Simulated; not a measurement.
# Settings compared: ZrGe2

The command:

```bash
dft run input.yaml --threads 1 --pin off --max-ram 2560MiB --backend cpu --events-out ev --progress --plain --runs-dir out
```

The input file (plane waves):

```yaml
crystal:
  lattice:
    - [3.802073, 0.0, 0.0]
    - [1.901036, -7.512739, 0.0]
    - [0.0, 0.0, -3.773276]
  atoms:
    - { symbol: Ge, position: [0.75, 0.5, 0.75] }
    - { symbol: Ge, position: [0.25, 0.5, 0.25] }
    - { symbol: Zr, position: [0.106, 0.788, 0.75] }
    - { symbol: Zr, position: [0.894, 0.212, 0.25] }
    - { symbol: Ge, position: [0.441, 0.118, 0.75] }
    - { symbol: Ge, position: [0.559, 0.882, 0.25] }
  symmetry: { tolerance: 0.0003 }
kpoints:
  mp_grid: { grid: [5, 5, 5], shift: [0, 0, 0] }
magnetization:
  spin_polarized: false
scf:
  occupations: { method: fermi_dirac }
hamiltonian:
  pseudopotentials: { kind: paw }
  xc: pbe
basis:
  ecutwfc: 420
output:
  forces: true
  stress: true
  eigenvalues: true
```

Origin of the cell: a database entry, scaled a little.

The smearing width isn't typed, so it takes its default of 0.1 eV.

Output of this run (shortened):

```
Pseudopotentials: kind: paw
Pseudopotential: Ge, paw, valence charge 14, recommended cutoff 420 eV (normal), Ge.paw
Pseudopotential: Zr, paw, valence charge 12, recommended cutoff 420 eV (normal), Zr.paw
Functional definition: PBE
  exchange = pbe_x(kappa = kappa, mu = beta*pi^2/3)
  correlation = pbe_c(beta = beta)
Crystal: 6 atoms, lattice volume = 107.780 Å³
Basis set: ecut = 420 eV, 2087 PW (Γ), exchange–correlation on 54×108×54 points (8 copies of the dense FFT grid, shifted against one another)
Bands: 48, of which v1, the nominal top of the filled ones, is band 40 counted from 1 (39 counted from 0)
Symmetry: 8 space group operations
Space group: Cmcm (ITA 63), of the structure as read, at distance tolerance 1.4e-3 Å
k-points: 27 of 125
[… 4 lines left out …]
Initial density: superposition of atomic densities (neutral atoms: chi_scale 0, normalization atom), corrected by the library's trained network
Functional: x = pbe(κ = 0.804, μ = 0.219515), c = pbe(β = 0.066725)
SCF iter   1: F=—  HF=-25551.265479 eV  Δρ=2.76e-3  dr2=1.27e-2
SCF iter   2: F=—  HF=-25551.266088 eV  Δρ=1.60e-3  dr2=4.78e-3
SCF iter   3: F=—  HF=-25551.266494 eV  Δρ=3.43e-4  dr2=4.43e-4
SCF iter   4: F=—  HF=-25551.266421 eV  Δρ=1.73e-4  dr2=6.95e-5
SCF iter   5: F=—  HF=-25551.266410 eV  Δρ=8.72e-5  dr2=1.11e-5
SCF iter   6: F=—  HF=-25551.266412 eV  Δρ=1.76e-5  dr2=3.30e-7
SCF iter   7: F=-25551.266412 eV  HF=-25551.266412 eV  Δρ=4.58e-6  dr2=3.44e-8
SCF 1 converged in 7 iterations: F = -25551.266412 eV  dr2 = 3.44e-8
SCF converged after 7 iterations
Free energy (F): -25551.266412 eV
Harris-Foulkes:  -25551.266412 eV  (|F-HF|=1.06e-8)
Internal energy: -25551.207428 eV  (E = F + TS)
E sigma→0 (E₀):  -25551.236920 eV
Entropy (-TS):   -0.058984 eV (-9.831 meV/atom)
Fermi energy:    14.268235 eV
--- Per-component energies (eV) ---
  E_band       = -481.053845
  E_kinetic    = 1119.377846
  E_local      = -9581.114838  (includes V_loc(G=0)·N_el)
  E_nonlocal   = 1832.007070
  E_hartree    = 4102.763749
  E_xc         = -631.356683
  E_vxc        = -648.220041  (∫ρ·V_xc dr)
  E_paw        = -13985.526757  (= ΣΔE_a)
  E_vpaw       = -1408.628759  (= ΣTr[D̂ρ^β])
  E_aug_tail   = 0.001259  (compensation charges beyond the density's cutoff)
  E_ewald      = -8407.359074
  E_smearing   = -0.058984  (= −TS)
  Σ components = -25551.266412   (vs F -25551.266412, Δ=0.00e0)
--- Forces (eV/Å), atoms counted from 1 ---
  atom   1  Ge     0.000000     0.013727     0.000000
  atom   2  Ge    -0.000000    -0.013727    -0.000000
  atom   3  Zr    -0.000000    -0.329049     0.000000
  atom   4  Zr     0.000000     0.329049    -0.000000
  atom   5  Ge    -0.000000    -0.101872    -0.000000
  atom   6  Ge     0.000000     0.101872     0.000000
  max |Σ_I F_I| component: 6.94e-17 eV/Å
--- Stress (GPa, compression-positive) ---
        3.936891      -0.000000       0.000000
       -0.000000       3.624733      -0.000000
        0.000000      -0.000000       3.155971
  P = ⅓ Tr σ = 3.5725 GPa (35.725 kbar)
```

The same input was run again with these changes:

1. `magnetization` { spin_polarized: false } → { spin_polarized: true } (starts: ferro); typed moments: Ge1 1, Ge2 3, Zr3 2, Zr4 3, Ge5 1, Ge6 2
2. `hamiltonian.hubbard` default → { sites: [{ species: Zr, l: d, u_eff: 1.0 }], double_counting: fll }; `accuracy` default → high
3. `scf.algorithm` default → direct_min
4. `scf.occupations.method` fermi_dirac → tetrahedron_uncorrected; `accuracy` default → medium

```tsv
run	end	SCF iterations	P (GPa)	max force component (eV/Å)	gap on mesh (eV)	moment (μB)	ΔE(σ→0) (meV/atom)
base	converged	7	3.57	0.329	none	–	0
1	converged	12	3.57	0.329	none	0.00	0.00
2	converged	13	4.33	0.330	none	–	–
3	converged	5	3.57	0.329	none	–	0.00
4	converged	7	3.56	0.347	none	–	2.61
```

Energies are compared only where functional, datasets, charge and starting cell are the same.

Caveats of the base run: no moments, though an odd count or open d shells may carry them; the k mesh is coarse if the cell is a metal.

Run 1: a starting moment was lost; typed moments were cut to what the open shells hold.

Time of the base run: 7.7 s on 1 thread of Arm Neoverse V2, with other jobs on the host, peak memory 0.41 GiB, from the program's own first density.
